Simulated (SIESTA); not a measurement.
# BW under changes of volume

One of the cells (10.376 Å³/atom); the others are scaled copies at fixed shape and fractional positions:

```
W B
1.0
     1.58091   -4.24112    0.00000
     1.58091    4.24112    0.00000
     0.00000    0.00000    3.09513
W B
2 2
Cartesian
  1.5809 3.0145 0.7738
  1.5809 -3.0145 2.3213
  1.5809 0.5176 0.7738
  1.5809 -0.5176 2.3213
```

The cell comes from a database or a generator and needn't be the stable form of this composition.

* Program: SIESTA 5.4.2
* Functional: PBEsol
* Potentials or basis: PseudoDojo 0.4 standard (PBEsol files)
* Basis: DZP (energy shift 0.003 Ry; two zetas on semicore shells)
* Grid cutoff: 800 Ry
* Energy shift: 0.003 Ry
* k mesh: 9 × 9 × 9
* Occupations: fermi-dirac, width 0.05 eV
* Spin: no spin polarisation

```csv
volume (Å³/atom),energy over the lowest point (meV/atom),pressure (GPa),largest force (eV/Å)
9.754,47.26,25.7,0.213
9.961,20.22,16.3,0.192
10.169,?,?,?
10.376,0.00,0.0,0.148
10.584,4.51,-6.8,0.128
10.791,17.48,-13.1,0.105
10.999,38.13,-18.6,0.150
```

Question: What does the run at 10.169 Å³/atom give?

Answer: Energy over the lowest point 4.83 meV/atom; pressure 7.7 GPa; largest force 0.169 eV/Å.

Worked out: A Birch-Murnaghan fit of order 3 (a polynomial in V^(-2/3)) to the other rows has its minimum at 10.38 Å³/atom with B0 = V·E''(V) = 363 GPa and B' = 4.4 at fixed shape and positions, which overstates the stiffness. It gives 4.83 meV/atom at 10.169 Å³/atom, against the run's 4.83, and -dE/dV = 7.7 GPa, against 7.7.

Energies are extrapolated to zero smearing.

Caveats: short orbitals over semicore shells can move pressures by several GPa; the basis of atomic orbitals isn't converged, which shifts pressures, moduli and gaps.

Run times: 7 timed runs behind this (PBEsol single point; inputs of 4 atoms) needed 5.7 to 7.1 min of wall time each (median 6.7 min), on one thread of Arm Neoverse V1. Launch command of the longest: `siesta < BW.fdf > BW.out 2>&1`. The hosts were shared, so the times are rough.
